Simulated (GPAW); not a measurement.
## BiO in GPAW: convergence with convergence criteria

Crystal: BiO.

```
Bi O
1.0
     1.99990    1.15464    3.12233
    -1.99990    1.15464    3.12233
     0.00000   -2.30928    3.12233
Bi O
1 1
Direct
  0.00727 0.00727 0.00727
  0.26773 0.26773 0.26773
```

The cell comes from a database or a generator and needn't be the stable form of this composition.

| Quantity | Value |
| --- | --- |
| Program | GPAW 26.7.0 |
| Task | convergence study |
| Functional | PBE |
| Potentials or basis | GPAW PAW data sets (gpaw-data 1.2.1) |
| Cutoff | 800 eV |
| Basis | pw |
| k mesh | 5 × 5 × 5 |
| Occupations | fermi-dirac, width 0.05 eV |
| Spin | no spin polarisation |

These are the settings of the first run; the series varies convergence criteria, with any setting tied to it.

Hardware: 1 thread of Arm Neoverse V2, on a shared host.

```csv
convergence criteria,"energy less the tightest run, at zero smearing (meV/atom)",largest force (eV/Å),SCF cycles,CPU time (s),peak memory (GiB)
density=0.001 energy=0.01 eigenstates=0.0001,0.00,0.010,7,11,0.17
default,0.00,0.014,9,15,0.17
density=1e-05 energy=1e-05,0.00,0.014,11,17,0.17
density=1e-05 forces=0.0001,0.00,0.014,12,17,0.17
density=1e-06 energy=1e-06 eigenstates=1e-10,0.00,0.014,12,19,0.17
```

Against the tightest run, the energy stays within 1 meV/atom from density=0.001 energy=0.01 eigenstates=0.0001 on; the largest force stays within 0.005 eV/Å from density=0.001 energy=0.01 eigenstates=0.0001 on. The tightest run that finished is the yardstick and may itself not be fully converged.

Caveat, for the tightest run too: the k mesh is coarse (spacing up to 0.39 Å⁻¹), so the values aren't converged; an odd number of electrons without spin polarisation forces a metal; a magnetic or distorted state may lie lower.
